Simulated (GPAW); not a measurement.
# Si2Ni (Fm-3m) in GPAW: further runs

Aim: see how the results for Si2Ni move with the level of theory and the settings. Levels: PBEsol+D3(BJ), PBEsol+D3(BJ)+ATM, PBEsol+D4. Tasks: relaxation of cell and atoms.

Program: GPAW 26.7.0. These are calculated values, not measurements. Logs are shortened: lines on timing, memory, paths and dates and some standing lists are left out, and cuts for length are marked. The log counts tension as positive stress, the text compression.

## Step 1: The crystal as given

Symmetry: Fm-3m, No. 225, cubic system. Conventional cell: a = 5.406 Å, b = 5.406 Å, c = 5.406 Å, α = 90.00°, β = 90.00°, γ = 90.00°. Ni (site symmetry m-3m) has 8 Si at 2.34 Å as nearest neighbours. Around Si (site symmetry -43m) lie 4 Ni at 2.34 Å.

## Step 2: Relaxation of cell and atoms, PBEsol+D3(BJ), collinear spin, ferromagnetic start

Contents of run.py:

```python
from ase import Atoms
from ase.calculators.mixing import SumCalculator
from ase.filters import FrechetCellFilter
from ase.io import write
from ase.optimize import BFGS
from dftd3.ase import DFTD3
from gpaw import GPAW, PW, setup_paths

setup_paths.insert(0, '.')

atoms = Atoms(['Ni', 'Si', 'Si'],
              cell=[[0.0, 2.703, 2.703],
                    [2.703, 0.0, 2.703],
                    [2.703, 2.703, 0.0]],
              scaled_positions=[[0.0, 0.0, 0.0],
                                [0.75, 0.75, 0.75],
                                [0.25, 0.25, 0.25]],
              pbc=True)
atoms.set_initial_magnetic_moments([1.0, 0.0, 0.0])

calc = GPAW(mode=PW(600),
            xc='PBEsol',
            kpts={'size': (7, 7, 7), 'gamma': True},
            occupations={'name': 'fermi-dirac', 'width': 0.05},
            nbands=24,
            convergence={'density': 1e-05, 'forces': 0.0001},
            maxiter=150,
            txt='gpaw.txt')
atoms.calc = SumCalculator([calc, DFTD3(method='pbesol', damping='d3bj')])
opt = BFGS(FrechetCellFilter(atoms), trajectory='relax.traj', logfile='-')
done = opt.run(fmax=0.02, steps=60)
calc.write('gs.gpw')
write('result.traj', atoms)
print('Converged:', done)
print('Cell:', atoms.cell.cellpar().round(4))
print('Volume:', round(atoms.get_volume(), 4))
print(atoms.get_scaled_positions().round(5))
```

Potentials or basis: PAW data sets generated in the run's folder for this functional, pw.

Started as:

```console
$ gpaw-setup -f PBEsol Ni Si
$ OMP_NUM_THREADS=1 python run.py
```

gpaw.txt:

```text
__  _  _
 | _ |_)|_||  |
 |__||  | ||/\| - 26.7.0

Input parameters:
  mode=PW(ecut=600.0),
  convergence={'density': 1e-05, 'forces': 0.0001},
  kpts=MonkhorstPack(size=(7, 7, 7), gamma=True),
  maxiter=150,
  nbands=24,
  occupations=Occupations(name='fermi-dirac', width=0.05),
  xc=XC(name='PBEsol')

Diagonalizing LCAO Hamiltonian
Converting LCAO to pw mode

                    Si

           Si

       Ni

Atoms  # Å, Bohr magnetons
|   | symbol |        x |        y |        z |    initial magnetic moments |
|---|--------|----------|----------|----------|-----------------------------|
| 0 |     Ni | 0.000000 | 0.000000 | 0.000000 | ( 0.0000,  0.0000,  1.0000) |
| 1 |     Si | 4.054500 | 4.054500 | 4.054500 | ( 0.0000,  0.0000,  0.0000) |
| 2 |     Si | 1.351500 | 1.351500 | 1.351500 | ( 0.0000,  0.0000,  0.0000) |

Unit cell  # Å
| periodic |        x |        y |        z |  lengths |    angles |
|----------|----------|----------|----------|----------|-----------|
|      yes | 0.000000 | 2.703000 | 2.703000 | 3.822619 | 60.000000 |
|      yes | 2.703000 | 0.000000 | 2.703000 | 3.822619 | 60.000000 |
|      yes | 2.703000 | 2.703000 | 0.000000 | 3.822619 | 60.000000 |

Number of symmetries: 48
Symmetry operations  # r_c * U_cc + t_c -> r_c
|    | kind |            matrix            |
|----|------|------------------------------|
|  0 |  σ   |  1, 0, 0,  1, 0,-1,  1,-1, 0 |
|  1 |  C2  |  1, 0, 0,  1,-1, 0,  1, 0,-1 |
|  2 |  E   |  1, 0, 0,  0, 1, 0,  0, 0, 1 |
|  3 |  σ   |  1, 0, 0,  0, 0, 1,  0, 1, 0 |
|  4 |  C4  |  1, 0,-1,  1, 0, 0,  1,-1, 0 |
|  5 |  S6  |  1, 0,-1,  1,-1, 0,  1, 0, 0 |
|  6 |  σ   |  1, 0,-1,  0, 1,-1,  0, 0,-1 |
|  7 |  C3  |  1, 0,-1,  0, 0,-1,  0, 1,-1 |
|  8 |  S6  |  1,-1, 0,  1, 0, 0,  1, 0,-1 |
|  9 |  C4  |  1,-1, 0,  1, 0,-1,  1, 0, 0 |
| 10 |  C3  |  1,-1, 0,  0,-1, 1,  0,-1, 0 |
| 11 |  σ   |  1,-1, 0,  0,-1, 0,  0,-1, 1 |
| 12 |  σ   |  0, 1, 0,  1, 0, 0,  0, 0, 1 |
| 13 |  C4  |  0, 1, 0,  0, 1,-1, -1, 1, 0 |
[... 246 lines left out ...]
Forces  # eV/Ang
|        x |        y |        z |
|----------|----------|----------|
|  0.00000 | -0.00000 | -0.00000 |  # Ni   0
|  0.00000 |  0.00000 |  0.00000 |  # Si   1
| -0.00000 | -0.00000 | -0.00000 |  # Si   2

Interpolating wave functions to new cell

                    Si

           Si

       Ni

Atoms  # Å, Bohr magnetons
|   | symbol |        x |        y |         z |    initial magnetic moments |
|---|--------|----------|----------|-----------|-----------------------------|
| 0 |     Ni | 0.000000 | 0.000000 | -0.000000 | ( 0.0000,  0.0000,  0.0000) |
| 1 |     Si | 4.046667 | 4.046667 |  4.046667 | ( 0.0000,  0.0000,  0.0000) |
| 2 |     Si | 1.348889 | 1.348889 |  1.348889 | ( 0.0000,  0.0000,  0.0000) |

Unit cell  # Å
| periodic |        x |         y |         z |  lengths |    angles |
|----------|----------|-----------|-----------|----------|-----------|
|      yes | 0.000000 |  2.697778 |  2.697778 | 3.815234 | 60.000000 |
|      yes | 2.697778 | -0.000000 |  2.697778 | 3.815234 | 60.000000 |
|      yes | 2.697778 |  2.697778 | -0.000000 | 3.815234 | 60.000000 |

Number of symmetries: 48
Symmetry operations  # r_c * U_cc + t_c -> r_c
|    | kind |            matrix            |
|----|------|------------------------------|
|  0 |  σ   |  1, 0, 0,  1, 0,-1,  1,-1, 0 |
|  1 |  C2  |  1, 0, 0,  1,-1, 0,  1, 0,-1 |
|  2 |  E   |  1, 0, 0,  0, 1, 0,  0, 0, 1 |
|  3 |  σ   |  1, 0, 0,  0, 0, 1,  0, 1, 0 |
|  4 |  C4  |  1, 0,-1,  1, 0, 0,  1,-1, 0 |
|  5 |  S6  |  1, 0,-1,  1,-1, 0,  1, 0, 0 |
|  6 |  σ   |  1, 0,-1,  0, 1,-1,  0, 0,-1 |
|  7 |  C3  |  1, 0,-1,  0, 0,-1,  0, 1,-1 |
|  8 |  S6  |  1,-1, 0,  1, 0, 0,  1, 0,-1 |
|  9 |  C4  |  1,-1, 0,  1, 0,-1,  1, 0, 0 |
| 10 |  C3  |  1,-1, 0,  0,-1, 1,  0,-1, 0 |
| 11 |  σ   |  1,-1, 0,  0,-1, 0,  0,-1, 1 |
| 12 |  σ   |  0, 1, 0,  1, 0, 0,  0, 0, 1 |
| 13 |  C4  |  0, 1, 0,  0, 1,-1, -1, 1, 0 |
[... 228 lines left out ...]
|         16 |        14.381 |     0.000 |        14.381 |     0.000 |
|         17 |        14.381 |     0.000 |        14.381 |     0.000 |
|        ... |               |           |               |           |
|         23 |        30.687 |     0.000 |        30.687 |     0.000 |

No gap
No difference between direct/indirect transitions

Stress tensor  # eV/Ang^3
|         x |         y |         z |
|-----------|-----------|-----------|
| -0.004172 |  0.000000 |  0.000000 |
|  0.000000 | -0.004172 | -0.000000 |
|  0.000000 | -0.000000 | -0.004172 |

Forces  # eV/Ang
|        x |        y |        z |
|----------|----------|----------|
| -0.00000 |  0.00000 | -0.00000 |  # Ni   0
| -0.00000 | -0.00000 |  0.00000 |  # Si   1
|  0.00000 | -0.00000 | -0.00000 |  # Si   2

Interpolating wave functions to new cell

                    Si

           Si

       Ni

Atoms  # Å, Bohr magnetons
|   | symbol |         x |        y |         z |    initial magnetic moments |
|---|--------|-----------|----------|-----------|-----------------------------|
| 0 |     Ni | -0.000000 | 0.000000 | -0.000000 | ( 0.0000,  0.0000,  0.0000) |
| 1 |     Si |  4.013394 | 4.013394 |  4.013394 | ( 0.0000,  0.0000,  0.0000) |
| 2 |     Si |  1.337798 | 1.337798 |  1.337798 | ( 0.0000,  0.0000,  0.0000) |

Unit cell  # Å
| periodic |         x |        y |        z |  lengths |    angles |
|----------|-----------|----------|----------|----------|-----------|
|      yes | -0.000000 | 2.675596 | 2.675596 | 3.783864 | 60.000000 |
|      yes |  2.675596 | 0.000000 | 2.675596 | 3.783864 | 60.000000 |
|      yes |  2.675596 | 2.675596 | 0.000000 | 3.783864 | 60.000000 |

Number of symmetries: 48
Symmetry operations  # r_c * U_cc + t_c -> r_c
|    | kind |            matrix            |
|----|------|------------------------------|
|  0 |  σ   |  1, 0, 0,  1, 0,-1,  1,-1, 0 |
|  1 |  C2  |  1, 0, 0,  1,-1, 0,  1, 0,-1 |
|  2 |  E   |  1, 0, 0,  0, 1, 0,  0, 0, 1 |
|  3 |  σ   |  1, 0, 0,  0, 0, 1,  0, 1, 0 |
|  4 |  C4  |  1, 0,-1,  1, 0, 0,  1,-1, 0 |
|  5 |  S6  |  1, 0,-1,  1,-1, 0,  1, 0, 0 |
|  6 |  σ   |  1, 0,-1,  0, 1,-1,  0, 0,-1 |
|  7 |  C3  |  1, 0,-1,  0, 0,-1,  0, 1,-1 |
|  8 |  S6  |  1,-1, 0,  1, 0, 0,  1, 0,-1 |
|  9 |  C4  |  1,-1, 0,  1, 0,-1,  1, 0, 0 |
| 10 |  C3  |  1,-1, 0,  0,-1, 1,  0,-1, 0 |
| 11 |  σ   |  1,-1, 0,  0,-1, 0,  0,-1, 1 |
| 12 |  σ   |  0, 1, 0,  1, 0, 0,  0, 0, 1 |
| 13 |  C4  |  0, 1, 0,  0, 1,-1, -1, 1, 0 |
[... 229 lines left out ...]
|         16 |        14.790 |     0.000 |        14.790 |     0.000 |
|         17 |        14.790 |     0.000 |        14.790 |     0.000 |
|        ... |               |           |               |           |
|         23 |        31.303 |     0.000 |        31.303 |     0.000 |

No gap
No difference between direct/indirect transitions

Stress tensor  # eV/Ang^3
|         x |         y |         z |
|-----------|-----------|-----------|
| -0.031997 |  0.000000 |  0.000000 |
|  0.000000 | -0.031997 |  0.000000 |
|  0.000000 |  0.000000 | -0.031997 |

Forces  # eV/Ang
|        x |        y |        z |
|----------|----------|----------|
| -0.00000 | -0.00000 | -0.00000 |  # Ni   0
|  0.00000 | -0.00000 | -0.00000 |  # Si   1
|  0.00000 | -0.00000 |  0.00000 |  # Si   2

# Writing to gs.gpw (mode='')
```

stdout:

```text
Step          Energy          fmax
BFGS:    0      -21.943654        0.406109
BFGS:    1      -21.950038        0.329039
BFGS:    2      -21.961757        0.013444
Converged: True
Cell: [ 3.7839  3.7839  3.7839 60.     60.     60.    ]
Volume: 38.3082
[[0.   0.   0.  ]
 [0.75 0.75 0.75]
 [0.25 0.25 0.25]]
```

Wall time 94 s (1 thread of Arm Neoverse V2, shared host); peak memory 0.23 GiB.

What came out:

| Quantity | Value |
| --- | --- |
| Free energy | -21.9653 eV |
| Relaxed volume | 12.77 Å³/atom |
| Relaxed cell | a = 3.784 Å, b = 3.784 Å, c = 3.784 Å, α = 60.00°, β = 60.00°, γ = 60.00° |
| Space group after relaxing (to 0.05 Å) | Fm-3m (No. 225) |
| Energy gained by relaxing | 6.0 meV/atom |
| Ionic steps | 3 |
| Pressure after relaxing | 0.2 GPa |
| Band gap on the k mesh | none (metal or under the smearing width) |
| Net moment | 0.00 μB per cell |
| Dispersion energy per atom | -0.400 eV |

Step by step:
```
step  energy change (eV)  largest force (eV/Å)  pressure (GPa)  volume (Å³)
   1              0.0000                0.0000           -4.94        39.50
   2             -0.0064                0.0000           -4.03        39.27
   3             -0.0181                0.0000            0.17        38.31
```

Final structure:
```
Ni Si
1.0
     0.00000    2.67560    2.67560
     2.67560    0.00000    2.67560
     2.67560    2.67560    0.00000
Ni Si
1 2
Direct
  0.00000 0.00000 0.00000
  0.75000 0.75000 0.75000
  0.25000 0.25000 0.25000
```

Caveat: each step starts from the last one's moments, so a moment once lost doesn't come back; the stock nickel data set gives pressures a few GPa off other programs; the real-space grid changes only in steps as the cell moves; pairwise dispersion overbinds metals, which lowers pressure and volume.

## Step 3: Relaxation of cell and atoms, PBEsol+D3(BJ)+ATM, collinear spin, ferromagnetic start

run.py: that of step 2 with these lines changed.

```diff
@@ -28,3 +28,3 @@
             txt='gpaw.txt')
-atoms.calc = SumCalculator([calc, DFTD3(method='pbesol', damping='d3bj')])
+atoms.calc = SumCalculator([calc, DFTD3(damping='d3bj', params_tweaks=dict(method='pbesol', atm=True))])
 opt = BFGS(FrechetCellFilter(atoms), trajectory='relax.traj', logfile='-')
```

Potentials or basis: PAW data sets generated in the run's folder for this functional, pw.

Started as:

```console
$ gpaw-setup -f PBEsol Ni Si
$ OMP_NUM_THREADS=1 python run.py
```

gpaw.txt:

```text
__  _  _
 | _ |_)|_||  |
 |__||  | ||/\| - 26.7.0

Input parameters:
  mode=PW(ecut=600.0),
  convergence={'density': 1e-05, 'forces': 0.0001},
  kpts=MonkhorstPack(size=(7, 7, 7), gamma=True),
  maxiter=150,
  nbands=24,
  occupations=Occupations(name='fermi-dirac', width=0.05),
  xc=XC(name='PBEsol')

Diagonalizing LCAO Hamiltonian
Converting LCAO to pw mode

                    Si

           Si

       Ni

Atoms  # Å, Bohr magnetons
|   | symbol |        x |        y |        z |    initial magnetic moments |
|---|--------|----------|----------|----------|-----------------------------|
| 0 |     Ni | 0.000000 | 0.000000 | 0.000000 | ( 0.0000,  0.0000,  1.0000) |
| 1 |     Si | 4.054500 | 4.054500 | 4.054500 | ( 0.0000,  0.0000,  0.0000) |
| 2 |     Si | 1.351500 | 1.351500 | 1.351500 | ( 0.0000,  0.0000,  0.0000) |

Unit cell  # Å
| periodic |        x |        y |        z |  lengths |    angles |
|----------|----------|----------|----------|----------|-----------|
|      yes | 0.000000 | 2.703000 | 2.703000 | 3.822619 | 60.000000 |
|      yes | 2.703000 | 0.000000 | 2.703000 | 3.822619 | 60.000000 |
|      yes | 2.703000 | 2.703000 | 0.000000 | 3.822619 | 60.000000 |

Number of symmetries: 48
Symmetry operations  # r_c * U_cc + t_c -> r_c
|    | kind |            matrix            |
|----|------|------------------------------|
|  0 |  σ   |  1, 0, 0,  1, 0,-1,  1,-1, 0 |
|  1 |  C2  |  1, 0, 0,  1,-1, 0,  1, 0,-1 |
[... 544 lines left out ...]
| -0.003134 |  0.000000 |  0.000000 |
|  0.000000 | -0.003134 | -0.000000 |
|  0.000000 | -0.000000 | -0.003134 |

Forces  # eV/Ang
|        x |        y |       z |
|----------|----------|---------|
| -0.00000 | -0.00000 | 0.00000 |  # Ni   0
|  0.00000 |  0.00000 | 0.00000 |  # Si   1
|  0.00000 |  0.00000 | 0.00000 |  # Si   2

Interpolating wave functions to new cell

                    Si

           Si

       Ni

Atoms  # Å, Bohr magnetons
|   | symbol |         x |        y |         z |    initial magnetic moments |
|---|--------|-----------|----------|-----------|-----------------------------|
| 0 |     Ni | -0.000000 | 0.000000 | -0.000000 | ( 0.0000,  0.0000,  0.0000) |
| 1 |     Si |  4.020630 | 4.020630 |  4.020630 | ( 0.0000,  0.0000,  0.0000) |
| 2 |     Si |  1.340210 | 1.340210 |  1.340210 | ( 0.0000,  0.0000,  0.0000) |

Unit cell  # Å
| periodic |         x |        y |         z |  lengths |    angles |
|----------|-----------|----------|-----------|----------|-----------|
|      yes | -0.000000 | 2.680420 |  2.680420 | 3.790686 | 60.000000 |
|      yes |  2.680420 | 0.000000 |  2.680420 | 3.790686 | 60.000000 |
|      yes |  2.680420 | 2.680420 | -0.000000 | 3.790686 | 60.000000 |

Number of symmetries: 48
Symmetry operations  # r_c * U_cc + t_c -> r_c
|    | kind |            matrix            |
|----|------|------------------------------|
|  0 |  σ   |  1, 0, 0,  1, 0,-1,  1,-1, 0 |
|  1 |  C2  |  1, 0, 0,  1,-1, 0,  1, 0,-1 |
|  2 |  E   |  1, 0, 0,  0, 1, 0,  0, 0, 1 |
|  3 |  σ   |  1, 0, 0,  0, 0, 1,  0, 1, 0 |
|  4 |  C4  |  1, 0,-1,  1, 0, 0,  1,-1, 0 |
|  5 |  S6  |  1, 0,-1,  1,-1, 0,  1, 0, 0 |
|  6 |  σ   |  1, 0,-1,  0, 1,-1,  0, 0,-1 |
|  7 |  C3  |  1, 0,-1,  0, 0,-1,  0, 1,-1 |
|  8 |  S6  |  1,-1, 0,  1, 0, 0,  1, 0,-1 |
[... 239 lines left out ...]
No gap
No difference between direct/indirect transitions

Stress tensor  # eV/Ang^3
|         x |         y |         z |
|-----------|-----------|-----------|
| -0.025677 |  0.000000 |  0.000000 |
|  0.000000 | -0.025677 | -0.000000 |
|  0.000000 | -0.000000 | -0.025677 |

Forces  # eV/Ang
|       x |        y |        z |
|---------|----------|----------|
| 0.00000 | -0.00000 | -0.00000 |  # Ni   0
| 0.00000 | -0.00000 |  0.00000 |  # Si   1
| 0.00000 | -0.00000 | -0.00000 |  # Si   2

# Writing to gs.gpw (mode='')
```

Wall time 93 s (1 thread of Arm Neoverse V2, shared host); peak memory 0.23 GiB.

Results:

| Item | Value |
| --- | --- |
| Free energy | -21.8547 eV |
| Relaxed volume | 12.84 Å³/atom |
| Relaxed cell | a = 3.791 Å, b = 3.791 Å, c = 3.791 Å, α = 60.00°, β = 60.00°, γ = 60.00° |
| Space group after relaxing (to 0.05 Å) | Fm-3m (No. 225) |
| Energy gained by relaxing | 4.1 meV/atom |
| Ionic steps | 3 |
| Pressure after relaxing | 0.1 GPa |
| Band gap on the k mesh | none (metal or under the smearing width) |
| Net moment | 0.00 μB per cell |
| Dispersion energy per atom | -0.361 eV |

Step by step:
```tsv
step	energy change (eV)	largest force (eV/Å)	pressure (GPa)	volume (Å³)
1	0.0000	0.0000	-4.11	39.50
2	-0.0044	0.0000	-3.34	39.31
3	-0.0124	0.0000	0.12	38.52
```

Final structure:
```
Ni Si
1.0
     0.00000    2.68042    2.68042
     2.68042    0.00000    2.68042
     2.68042    2.68042    0.00000
Ni Si
1 2
Direct
  0.00000 0.00000 0.00000
  0.75000 0.75000 0.75000
  0.25000 0.25000 0.25000
```

Caveat: each step starts from the last one's moments, so a moment once lost doesn't come back; the stock nickel data set gives pressures a few GPa off other programs; the real-space grid changes only in steps as the cell moves; pairwise dispersion overbinds metals, which lowers pressure and volume.

(Part 1 of 2 ends here.)
